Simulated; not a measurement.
# CuO (Tenorite) (C2/c): further runs

Runs on CuO (Tenorite). Level: PBEsol. Tasks: relaxation of cell and atoms.

Program: an electronic-structure code. These are calculated values, not measurements. Logs are shortened: lines on timing, memory, paths and dates and some standing lists are left out, and cuts for length are marked.

**1. Starting point**

The structure is monoclinic, space group C2/c (No. 15). Conventional cell: a = 4.684 Å, b = 3.423 Å, c = 5.129 Å, α = 90.00°, β = 99.54°, γ = 90.00°. Cu (site symmetry -1) has 4 O at 1.95 to 1.96 Å as nearest neighbours. Around O (site symmetry 2) lie 4 Cu at 1.95 to 1.96 Å.

**2. Relaxation of cell and atoms, PBEsol**

Input file input.yaml:

```yaml
crystal:
  lattice:
    - [2.34185, -1.7113, 0.0]
    - [2.34185, 1.7113, 0.0]
    - [-0.8500274268, 0.0, 5.0578693947]
  atoms:
    - { symbol: Cu, position: [0.5, 0.0, 0.5] }
    - { symbol: Cu, position: [0.0, 0.5, 0.0] }
    - { symbol: O, position: [0.4184, 0.5816, 0.75] }
    - { symbol: O, position: [0.5816, 0.4184, 0.25] }
kpoints:
  mp_grid: { grid: [10, 10, 5] }
scf:
  occupations: { method: fermi_dirac, width: 0.05 }
hamiltonian:
  xc: pbesol
  pseudopotentials: { kind: all_electron, lapw: { basis_error: 0.002 } }
output:
  forces: true
  stress: true
relax:
  f_tol: 0.005
  max_steps: 60
  cell: {}
```

Potentials or basis: all-electron LAPW, scalar-relativistic.

The run is started by

```console
$ dft run input.yaml --threads 2 --pin off --max-ram 8192MiB --backend cpu --events-out ev --progress --plain --runs-dir out
```

Output:

```text
Warning: RAYON_NUM_THREADS=2 ignored (pool sized by the plan → 2); use --threads N
The last accepted step is kept in <dir> (removed where the run ends without a failure and the disk answers)
LAPW: plane waves up to 10.669 Å⁻¹, error target 2.0e-3 eV per atom; small_component_spin mean_spin; O in spheres of 0.845 Å, 8 of its electrons in bands, Dirac shells []; Cu in spheres of 1.047 Å, 19 of its electrons in bands, Dirac shells [] (how accurate: hamiltonian.pseudopotentials.lapw.basis_error, Limitations)
Engine: dft, aarch64-unknown-linux-gnu
Pseudopotentials: kind: all_electron
Pseudopotential: Cu, LAPW, valence charge 19, lapw/all_electron/scalar/gaussian/Cu, Koelling and Harmon's equation, gaussian nucleus
Pseudopotential: O, LAPW, valence charge 8, lapw/all_electron/scalar/gaussian/O, Koelling and Harmon's equation, gaussian nucleus
Functional definition: PBEsol
  exchange = pbesol_x
  correlation = pbesol_c
Crystal: 4 atoms, lattice volume = 40.540 Å³
Basis set: ecut = 433.6999217937276 eV, 833 PW (Γ), exchange–correlation at level 2
Bands: 33, of which v1, the nominal top of the filled ones, is band 27 counted from 1 (26 counted from 0)
Symmetry: 4 space group operations
Space group: C2/c (ITA 15), of the structure as read, at distance tolerance 3.4e-5 Å
k-points: 141 of 500
Non-local potential: Cu, projectors of the file, none
Non-local potential: O, projectors of the file, none
Initial density: superposition of atomic densities (chi_scale 0.1, normalization cell, long waves kept (reshape's long-wave potential 0.00 eV rms))
Initial wavefunctions: plane waves of lowest kinetic energy (no species holds an atomic orbital)
Functional: x = pbesol(κ = 0.804, μ = 0.12345679012345678), c = pbesol(β = 0.046)
iter 1 solved again at ethr=2.27e-2 eV; its pass at ethr=1.00e-1 eV (dr2=1.22e1 eV) is discarded
SCF iter   1: F=—  HF=-94082.531934 eV  |F-HF|=—  |Δ(HF+E_count)|=         —  Δρ=1.65e-1  dr2=1.23e1  ethr=2.27e-2  ⟨swp⟩=2.0  Hψ=29652  notcnv=0
preconditioner: auto → Kerker (q_TF=auto, 2.862 Å⁻¹)  [metal: Δε(μ)=0.002 eV  Ē_g=11.843 eV  σ=0.050 eV  W_gap=0.01  n_scr=20 (ndim 8)  ℏωp=34.0 eV  f_vac=0.000  D(μ)=4.19/eV (n_scr^D=48)]
SCF iter   2: F=—  HF=-94083.086398 eV  |F-HF|=—  |Δ(HF+E_count)|=   5.54e-1  Δρ=9.07e-2  dr2=2.82e0  ethr=2.27e-2  ⟨swp⟩=2.8  Hψ=14226  notcnv=0
SCF iter   3: F=—  HF=-94076.770576 eV  |F-HF|=—  |Δ(HF+E_count)|=    6.32e0  Δρ=3.07e-2  dr2=4.97e-1  ethr=5.22e-3  ⟨swp⟩=3.0  Hψ=14923  notcnv=0
SCF iter   4: F=—  HF=-94076.604388 eV  |F-HF|=—  |Δ(HF+E_count)|=         —  Δρ=1.57e-2  dr2=1.37e-1  ethr=9.21e-4  ⟨swp⟩=2.0  Hψ=14201  notcnv=0
the basis was enlarged: its passes take 430.0 KiB over the memory plan, 2 of 2 planned eigensolver slots
iter 5 solved again at ethr=9.64e-6 eV; its pass at ethr=2.54e-4 eV (dr2=5.21e-3 eV) is discarded
SCF iter   5: F=—  HF=-94076.580906 eV  |F-HF|=—  |Δ(HF+E_count)|=   2.35e-2  Δρ=4.44e-3  dr2=5.20e-3  ethr=9.64e-6  ⟨swp⟩=2.0  Hψ=23776  notcnv=0
SCF iter   6: F=—  HF=-94076.578675 eV  |F-HF|=—  |Δ(HF+E_count)|=   2.23e-3  Δρ=1.49e-3  dr2=5.64e-4  ethr=9.63e-6  ⟨swp⟩=2.0  Hψ=13483  notcnv=0
SCF iter   7: F=—  HF=-94076.578649 eV  |F-HF|=—  |Δ(HF+E_count)|=   2.63e-5  Δρ=4.97e-4  dr2=1.23e-4  ethr=1.04e-6  ⟨swp⟩=2.0  Hψ=13483  notcnv=0
SCF iter   8: F=—  HF=-94076.578640 eV  |F-HF|=—  |Δ(HF+E_count)|=   9.01e-6  Δρ=1.64e-4  dr2=1.17e-5  ethr=2.28e-7  ⟨swp⟩=2.0  Hψ=13483  notcnv=0
SCF iter   9: F=—  HF=-94076.578640 eV  |F-HF|=—  |Δ(HF+E_count)|=   3.90e-7  Δρ=4.65e-5  dr2=9.21e-7  ethr=2.16e-8  ⟨swp⟩=2.0  Hψ=13483  notcnv=0
SCF iter  10: F=-94076.578640 eV  HF=-94076.578640 eV  |F-HF|=3.79e-8  |Δ(HF+E_count)|=   1.19e-7  Δρ=1.20e-5  dr2=5.92e-8  ethr=1.71e-9  ⟨swp⟩=2.0  Hψ=13483  notcnv=0
SCF 1 converged in 10 iterations: F = -94076.578640 eV  dr2 = 5.92e-8
relax step   1: F+E_penalty+E_count = -94076.57863977 eV  Δ(F+E_penalty+E_count) = +0.000e0 eV  max|allowed force component| = 3.583e-1 eV/Å  Δτ_max = 0.0000 Å  P = -2.740 GPa  Ω = 40.540 Å³  (10 SCF iters, accepted)
Crystal: 4 atoms, lattice volume = 40.659 Å³
Basis set: ecut = 432.84939207548985 eV, 833 PW (Γ), exchange–correlation at level 2
Initial density: handed on by an earlier stage of this run
Initial wavefunctions: those handed on with the density
iter 1 solved again at ethr=2.15e-6 eV; its pass at ethr=1.00e-1 eV (dr2=1.16e-3 eV) is discarded
SCF iter   1: F=—  HF=-94076.602525 eV  |F-HF|=—  |Δ(HF+E_count)|=         —  Δρ=1.82e-3  dr2=1.27e-3  ethr=2.15e-6  ⟨swp⟩=4.0  Hψ=28701  notcnv=0
preconditioner: auto → Kerker (q_TF=auto, 2.860 Å⁻¹)  [metal: Δε(μ)=0.003 eV  Ē_g=12.212 eV  σ=0.050 eV  W_gap=0.02  n_scr=20 (ndim 8)  ℏωp=34.0 eV  f_vac=0.005  D(μ)=2.42/eV (n_scr^D=26)]
SCF iter   2: F=—  HF=-94076.602531 eV  |F-HF|=—  |Δ(HF+E_count)|=   6.55e-6  Δρ=1.50e-3  dr2=1.04e-3  ethr=2.15e-6  ⟨swp⟩=2.2  Hψ=13522  notcnv=0
SCF iter   3: F=—  HF=-94076.602044 eV  |F-HF|=—  |Δ(HF+E_count)|=   4.87e-4  Δρ=9.08e-4  dr2=3.58e-4  ethr=1.92e-6  ⟨swp⟩=2.0  Hψ=13480  notcnv=0
SCF iter   4: F=—  HF=-94076.601963 eV  |F-HF|=—  |Δ(HF+E_count)|=   8.17e-5  Δρ=4.23e-4  dr2=9.42e-5  ethr=6.64e-7  ⟨swp⟩=2.0  Hψ=13482  notcnv=0
SCF iter   5: F=—  HF=-94076.601941 eV  |F-HF|=—  |Δ(HF+E_count)|=   2.15e-5  Δρ=1.39e-4  dr2=9.47e-6  ethr=1.74e-7  ⟨swp⟩=2.0  Hψ=13481  notcnv=0
iter 6 solved again at ethr=1.12e-9 eV; its pass at ethr=1.75e-8 eV (dr2=6.05e-7 eV) is discarded
[... 101 lines left out ...]
iter 2 solved again at ethr=1.19e-11 eV; its pass at ethr=2.58e-10 eV (dr2=6.45e-9 eV) is discarded
SCF iter   2: F=-94076.724757 eV  HF=-94076.724757 eV  |F-HF|=1.06e-8  |Δ(HF+E_count)|=   1.87e-5  Δρ=5.49e-6  dr2=6.47e-9  ethr=1.19e-11  ⟨swp⟩=2.0  Hψ=25463  notcnv=0
SCF 10 converged in 2 iterations: F = -94076.724757 eV  dr2 = 6.47e-9
relax step   9: F+E_penalty+E_count = -94076.72475736 eV  Δ(F+E_penalty+E_count) = -1.388e-3 eV  max|allowed force component| = 4.135e-4 eV/Å  Δτ_max = 0.0000 Å  P = -0.004 GPa  Ω = 42.665 Å³  stress off target by 6.84e-2 GPa  SCF on the basis re-selected at this cell (its energy is not comparable with the rows above)  (2 SCF iters)
basis re-selected at this cell: Δ(F+E_penalty+E_count) = -1.388e-3 eV, ΔP = -0.002 GPa vs the last step (what re-selecting the basis moved, after the strain that the cell walked since its last selection, with what the two solves' SCF thresholds leave and, on support functions, any second-order correction that the steps lacked; it is no measure of the basis error at this ecutwfc). This SCF's stress stands 6.84e-2 GPa from its target on what of the cell is left free (relax.cell.stress_tol is 5.00e-2 GPa) and its largest allowed force component is 4.13e-4 eV/Å (relax.f_tol is 5.00e-3 eV/Å): not within both, so this SCF does not close the relaxation
Crystal: 4 atoms, lattice volume = 42.667 Å³
Basis set: ecut = 450.2535403514472 eV, 897 PW (Γ), exchange–correlation at level 2
iter 1 solved again at ethr=4.75e-8 eV; its pass at ethr=1.00e-1 eV (dr2=2.56e-5 eV) is discarded
SCF iter   1: F=—  HF=-94076.724818 eV  |F-HF|=—  |Δ(HF+E_count)|=         —  Δρ=3.07e-4  dr2=2.96e-5  ethr=4.75e-8  ⟨swp⟩=4.8  Hψ=30550  notcnv=0
preconditioner: auto → LDOS  [metal: Δε(μ)=0.061 eV  Ē_g=12.365 eV  σ=0.050 eV  W_gap=0.28  n_scr=16 (ndim 8)  ℏωp=33.1 eV  f_vac=0.050  D(μ)=2.51/eV (n_scr^D=20)  β→1.0]
iter 2 solved again at ethr=2.37e-9 eV; its pass at ethr=4.75e-8 eV (dr2=1.28e-6 eV) is discarded
SCF iter   2: F=—  HF=-94076.724814 eV  |F-HF|=—  |Δ(HF+E_count)|=   3.51e-6  Δρ=9.03e-5  dr2=1.28e-6  ethr=2.37e-9  ⟨swp⟩=2.0  Hψ=24204  notcnv=0
SCF iter   3: F=—  HF=-94076.724813 eV  |F-HF|=—  |Δ(HF+E_count)|=   7.70e-7  Δρ=1.74e-5  dr2=1.02e-7  ethr=2.37e-9  ⟨swp⟩=3.0  Hψ=14689  notcnv=0
SCF iter   4: F=-94076.724813 eV  HF=-94076.724813 eV  |F-HF|=6.91e-9  |Δ(HF+E_count)|=   6.77e-8  Δρ=3.83e-6  dr2=6.04e-9  ethr=1.89e-10  ⟨swp⟩=3.0  Hψ=14371  notcnv=0
SCF 11 converged in 4 iterations: F = -94076.724813 eV  dr2 = 6.04e-9
relax step  10: F+E_penalty+E_count = -94076.72481337 eV  Δ(F+E_penalty+E_count) = -5.601e-5 eV  max|allowed force component| = 1.940e-3 eV/Å  Δτ_max = 0.0030 Å  P = +0.002 GPa  Ω = 42.667 Å³  (4 SCF iters, accepted)
iter 1 solved again at ethr=1.79e-11 eV; its pass at ethr=1.00e-1 eV (dr2=9.65e-9 eV) is discarded
SCF iter   1: F=—  HF=-94076.724811 eV  |F-HF|=—  |Δ(HF+E_count)|=         —  Δρ=1.97e-5  dr2=8.42e-9  ethr=1.79e-11  ⟨swp⟩=5.3  Hψ=34696  notcnv=0  reapply=112
preconditioner: auto → LDOS  [metal: Δε(μ)=0.062 eV  Ē_g=12.365 eV  σ=0.050 eV  W_gap=0.28  n_scr=16 (ndim 8)  ℏωp=33.1 eV  f_vac=0.050  D(μ)=2.51/eV (n_scr^D=20)  β→1.0]
iter 2 solved again at ethr=1.25e-12 eV; its pass at ethr=1.56e-11 eV (dr2=6.75e-10 eV) is discarded
SCF iter   2: F=-94076.724812 eV  HF=-94076.724812 eV  |F-HF|=7.10e-9  |Δ(HF+E_count)|=   1.13e-6  Δρ=1.50e-6  dr2=6.75e-10  ethr=7.45e-12 (applied; sched 1.25e-12)  ⟨swp⟩=2.0  Hψ=24744  notcnv=0
SCF 12 converged in 2 iterations: F = -94076.724812 eV  dr2 = 6.75e-10
relax step  11: F+E_penalty+E_count = -94076.72481249 eV  Δ(F+E_penalty+E_count) = +8.770e-7 eV  max|allowed force component| = 1.907e-3 eV/Å  Δτ_max = 0.0000 Å  P = +0.002 GPa  Ω = 42.667 Å³  stress off target by 2.99e-2 GPa  SCF on the basis re-selected at this cell (its energy is not comparable with the rows above)  (2 SCF iters)
basis re-selected at this cell: Δ(F+E_penalty+E_count) = +8.770e-7 eV, ΔP = +0.000 GPa vs the last step (what re-selecting the basis moved, after the strain that the cell walked since its last selection, with what the two solves' SCF thresholds leave and, on support functions, any second-order correction that the steps lacked; it is no measure of the basis error at this ecutwfc). This SCF's stress stands 2.99e-2 GPa from its target on what of the cell is left free (relax.cell.stress_tol is 5.00e-2 GPa) and its largest allowed force component is 1.91e-3 eV/Å (relax.f_tol is 5.00e-3 eV/Å): within both
SCF converged after 2 iterations
Free energy (F): -94076.724812 eV
Harris-Foulkes:  -94076.724812 eV  (|F-HF|=7.10e-9)
Internal energy: -94076.704211 eV  (E = F + TS)
E sigma→0 (E₀):  -94076.714512 eV
Entropy (-TS):   -0.020601 eV (-5.150 meV/atom)
Fermi energy:    11.353460 eV
--- Per-component energies (eV) ---
  E_band       = -2882.304260
  E_kinetic    = 95605.144958
  E_xc         = -4055.098867
  E_electrostatic = -185626.750302  (all electrons and nuclei)
  E_smearing   = -0.020601  (= −TS)
  E_closure    = 0.000000  (closes the sum)
  E_atoms      = -94055.158867  (free atoms, spherical and without spin; not in F)
  Σ components = -94076.724812   (vs F -94076.724812, Δ=0.00e0)
  Basis errors (estimates in eV, not in F): energy 8.6e-4 per atom: plane waves 7.9e-4 (4.8e-4 summed), levels above the bands 8.7e-97, relativity 1.6e-7, radial functions 6.8e-5, core shells 2.4e-8; eigenvalues (radial functions only) 8.7e-6; not estimated: angular momenta, meshes, grids; target (lapw.basis_error) 2.0e-3; muffin-tin radii O 0.829 Å, Cu 1.031 Å
--- Forces (eV/Å), atoms counted from 1 ---
  atom   1  Cu     0.00000000    -0.00000000    -0.00000000
  atom   2  Cu     0.00000000     0.00000000    -0.00000000
  atom   3  O     -0.00000000    -0.00190667    -0.00000000
  atom   4  O      0.00000000     0.00190667     0.00000000
  max |Σ_I F_I| component: 1.97e-30 eV/Å
--- Stress (GPa, compression-positive) ---
       -0.008187      -0.000000      -0.023281
       -0.000000      -0.000788      -0.000000
       -0.023281      -0.000000       0.015733
  P = ⅓ Tr σ = 0.0023 GPa (0.023 kbar)
--- Band table (eV; the first three rows and the last of 141) ---
  k-point 0: bands = ["-493.7120", "-493.7120", "-101.1628", "-101.1624", "-58.8027", "-58.8027", "-58.7659", "-58.7590", "-58.4971", "-58.4971", "-8.7608", "-7.3180", "2.7603", "5.6139", "5.6156", "7.3768", "7.6830", "7.6831", "7.8619", "8.2170", "8.6796", "8.8548", "8.8554", "8.8797", "8.9782", "9.3774", "12.0725", "12.0745", "12.7871", "17.3209", "18.7447", "24.5674", "25.9413"]
  k-point 1: bands = ["-493.7120", "-493.7120", "-101.1627", "-101.1624", "-58.8027", "-58.8027", "-58.7652", "-58.7596", "-58.4971", "-58.4971", "-8.6466", "-7.4875", "3.1730", "5.6280", "5.6295", "7.2078", "7.4992", "7.4993", "7.6015", "7.8600", "8.8365", "8.8890", "8.9687", "9.1648", "9.1656", "9.2765", "11.8931", "11.8949", "13.3050", "16.4697", "19.9504", "24.6858", "25.5825"]
  k-point 2: bands = ["-493.7120", "-493.7120", "-101.1626", "-101.1625", "-58.8027", "-58.8027", "-58.7635", "-58.7614", "-58.4971", "-58.4971", "-8.3292", "-7.8913", "4.2786", "5.6530", "5.6535", "5.7775", "7.2843", "7.2843", "7.6824", "7.8172", "8.9136", "8.9233", "8.9440", "9.0690", "9.6502", "9.6508", "11.5365", "11.5374", "14.3187", "15.3778", "21.9561", "24.0523", "25.0658"]
  k-point 140: bands = ["-493.7120", "-493.7120", "-101.1611", "-101.1611", "-58.8168", "-58.8158", "-58.7599", "-58.7599", "-58.5080", "-58.5074", "-7.3430", "-7.1942", "4.9072", "4.9106", "5.5227", "5.5706", "5.5739", "5.6982", "8.1638", "8.4409", "8.9323", "8.9324", "9.2689", "9.2691", "9.9377", "9.9379", "10.4754", "11.3120", "14.4890", "15.8566", "21.9688", "21.9801", "22.7647"]
--- Relaxed structure (9 steps of the walk, 9 accepted, 2 SCFs on fresh bases) ---
  F+E_penalty+E_count = -94076.72481249 eV   max|allowed force component| = 1.907e-3 eV/Å   (the final SCF, on the basis selected at the relaxed cell)
  cell:  # Å, volume = 42.6671 Å³
    - [2.041845305303607, -2.0464952827928915, 0.1601687067750043]
    - [2.041845305303607, 2.0464952827928915, 0.1601687067750043]
    - [-0.39520554724039225, 3.669299039354662e-18, 5.0743944484863475]
  atoms:
    - { symbol: Cu, position: [0.5, -5.551115123125783e-17, 0.5] }
    - { symbol: Cu, position: [-2.992397996059992e-17, 0.5000000000000001, 0.0] }
    - { symbol: O, position: [0.5000654191409742, 0.4999345808590258, 0.7500000000000001] }
    - { symbol: O, position: [0.49993458085902576, 0.5000654191409742, 0.25] }
```

Wall time 5.5 min (2 threads of Arm Neoverse V2, shared host); peak memory 1 GiB.

Results:

```yaml
Free_energy: -94076.7248 eV
Relaxed_volume: 10.67 Å³/atom
Relaxed_cell: a = 2.895 Å, b = 2.895 Å, c = 5.090 Å, α = 89.98°, β = 89.98°, γ = 89.95°
Space_group_after_relaxing_to_0.05_Å: P4_2/mmc (No. 131)
Energy_gained_by_relaxing: 36.5 meV/atom
Ionic_steps: 11
Pressure_after_relaxing: 0.0 GPa
Band_gap_on_the_k_mesh: none (metal or under the smearing width)
```

The path:
| step | energy change (eV) | largest force (eV/Å) | volume (Å³) |
| --- | --- | --- | --- |
| 1 | 0.0000 | 0.3583 | 40.54 |
| 2 | -0.0233 | 0.2948 | 40.66 |
| 3 | -0.0767 | 0.0010 | 41.28 |
| 4 | -0.1093 | 0.0668 | 42.09 |
| 5 | -0.1313 | 0.0312 | 41.86 |
| 6 | -0.1443 | 0.0042 | 42.66 |
| 7 | -0.1447 | 0.0008 | 42.66 |
| 8 | -0.1447 | 0.0002 | 42.66 |
| 9 | -0.1461 | 0.0004 | 42.66 |
| 10 | -0.1462 | 0.0019 | 42.67 |
| 11 | -0.1462 | 0.0019 | 42.67 |

Final structure:
```cif
data_structure
_symmetry_space_group_name_H-M 'P 1'
_symmetry_Int_Tables_number 1
_cell_length_a 2.8953
_cell_length_b 2.8953
_cell_length_c 5.0898
_cell_angle_alpha 89.977
_cell_angle_beta 89.977
_cell_angle_gamma 89.955
_cell_volume 42.67
loop_
_atom_site_label
_atom_site_type_symbol
_atom_site_fract_x
_atom_site_fract_y
_atom_site_fract_z
_atom_site_occupancy
Cu1 Cu 0.50000 0.00000 0.50000 1
Cu2 Cu 0.00000 0.50000 0.00000 1
O1 O 0.50007 0.49993 0.75000 1
O2 O 0.49993 0.50007 0.25000 1
```

Caveat: the run has no spin polarisation; semilocal functionals often make such compounds metallic where correlation or magnetic order opens a gap, which also shifts bond lengths. Zero-point motion and thermal expansion aren't in these numbers.

**3. Relaxation of cell and atoms, PBEsol, target pressure 5 GPa, at which the enthalpy is minimised**

Changes to input.yaml since step 2:

```diff
@@ -23,2 +23,2 @@
   max_steps: 60
-  cell: {}
+  cell: { p_target: 5 }
```

Potentials or basis: all-electron LAPW, scalar-relativistic.

The run is started by

```console
$ dft run input.yaml --threads 2 --pin off --max-ram 8192MiB --backend cpu --events-out ev --progress --plain --runs-dir out
```

It took 7 min on 2 threads of Arm Neoverse V2, shared host; peak memory 0.94 GiB.

The run converged. Its results:

| Property | Result |
| --- | --- |
| Free energy | -94076.7052 eV |
| Relaxed volume | 10.34 Å³/atom |
| Relaxed cell | a = 2.852 Å, b = 2.852 Å, c = 5.087 Å, α = 89.98°, β = 89.98°, γ = 89.70° |
| Space group after relaxing (to 0.05 Å) | P4_2/mmc (No. 131) |
| Energy change on relaxing (the enthalpy is what falls) | -31.6 meV/atom |
| Ionic steps | 17 |
| Pressure after relaxing | 5.0 GPa |

The path:
```csv
step,energy change (eV),largest force (eV/Å),volume (Å³)
1,0.0000,0.3583,40.54
2,-0.0116,0.2670,39.79
3,-0.0111,0.0745,39.09
4,-0.0228,0.0250,39.29
5,-0.0658,0.0966,40.23
6,-0.0887,0.0943,40.72
7,-0.1124,0.0154,41.19
8,-0.1164,0.0056,41.26
9,-0.1241,0.0163,41.50
10,-0.1175,0.0140,41.27
11,-0.1200,0.0005,41.35
12,-0.1197,0.0021,41.34
13,-0.1246,0.0023,41.34
14,-0.1260,0.0047,41.36
15,-0.1263,0.0042,41.37
16,-0.1265,0.0004,41.37
17,-0.1266,0.0002,41.37
```

Final structure:
```cif
data_structure
_symmetry_space_group_name_H-M 'P 1'
_symmetry_Int_Tables_number 1
_cell_length_a 2.8520
_cell_length_b 2.8520
_cell_length_c 5.0866
_cell_angle_alpha 89.980
_cell_angle_beta 89.980
_cell_angle_gamma 89.697
_cell_volume 41.37
loop_
_atom_site_label
_atom_site_type_symbol
_atom_site_fract_x
_atom_site_fract_y
_atom_site_fract_z
_atom_site_occupancy
Cu1 Cu 0.50000 0.00000 0.50000 1
Cu2 Cu 0.00000 0.50000 0.00000 1
O1 O 0.50016 0.49984 0.75000 1
O2 O 0.49984 0.50016 0.25000 1
```

Caveat: the run has no spin polarisation.

[end of part 1 of 2]
